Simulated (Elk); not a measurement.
Runs of Elk 11.2.3 (patched build) on ThH2. Symmetry: I4/mmm, No. 139, tetragonal system. The conventional cell has a = 4.100 Å, b = 4.100 Å, c = 5.030 Å, α = 90.00°, β = 90.00°, γ = 90.00°. Around Th (site symmetry 4/mmm) lie 8 H at 2.40 Å. H (site symmetry -4m2) has 4 Th at 2.40 Å and 2 H at 2.51 to 2.52 Å as nearest neighbours. 

| task | level | potentials or basis | cell | k mesh | muffin-tin radii | gmaxvr | nxlo | lorbcnd | tasks | rgkmax | gap on the mesh (eV) | V0 of scaled cells (Å³/atom) | B0 (GPa) |
| --- | --- | --- | --- | --- | --- | --- | --- | --- | --- | --- | --- | --- | --- |
| equation of state | RPBE+D3 | APW+lo converged | as given | 7 × 7 × 7 | H 1.35, Th 2.9 bohr | 20 | 2 | yes | - | 10 | - | 13.69 | (a) |
| single point | PBE | APW+lo | atoms moved at random, drawn with an rms of 0.05 Å | 9 × 9 × 9 | Th 2.87, H 1.34 bohr | 14 | - | - | [0] | 8 | none | - | - |
| equation of state | revPBE | APW+lo converged | as given | 7 × 7 × 7 | Th 2.9, H 1.35 bohr | 20 | 2 | yes | - | 10 | - | 13.74 | (c) |
| equation of state | RPBE | APW+lo converged | as given | 7 × 7 × 7 | H 1.35, Th 2.9 bohr | 20 | 2 | yes | - | 10 | - | 13.80 | 90 |
| single point | PBE | APW+lo converged | as given | 9 × 9 × 9 | Th 2.9, H 1.35 bohr | 20 | 2 | yes | [0, 33, 43, 53] | 10 | none | - | - |
| equation of state | PBE | APW+lo converged | as given | 9 × 9 × 9 | H 1.35, Th 2.9 bohr | 20 | 2 | yes | - | 10 | - | (b) | 94 |

Alike in all rows: no spin polarisation; smearing fermi-dirac 0.05 eV.

Task: Estimate the missing entries.

Result: (a) 83; (b) 13.59; (c) 91.

Caveats: spin-orbit coupling is left out, which moves the levels of the heavy elements; the cell was scaled at fixed shape and fractional positions, which overstates the stiffness of a crystal with free parameters, most of all of layers and chains (some runs).

A k mesh can miss the band edges, and the runs leave out spin-orbit coupling on Th.

A gap of «none» marks a metal or a gap under the smearing width.

Wall-clock times with 3 atoms in the input: PBE single point (2 runs), 3 to 7 min each; revPBE equation of state, 14 min; PBE equation of state, 17 min; RPBE+D3 equation of state, 19 min. They ran on 4 threads of various AMD EPYC and Intel Xeon processors. Each time covers all that its run computed. The hosts were shared, so the times are rough.
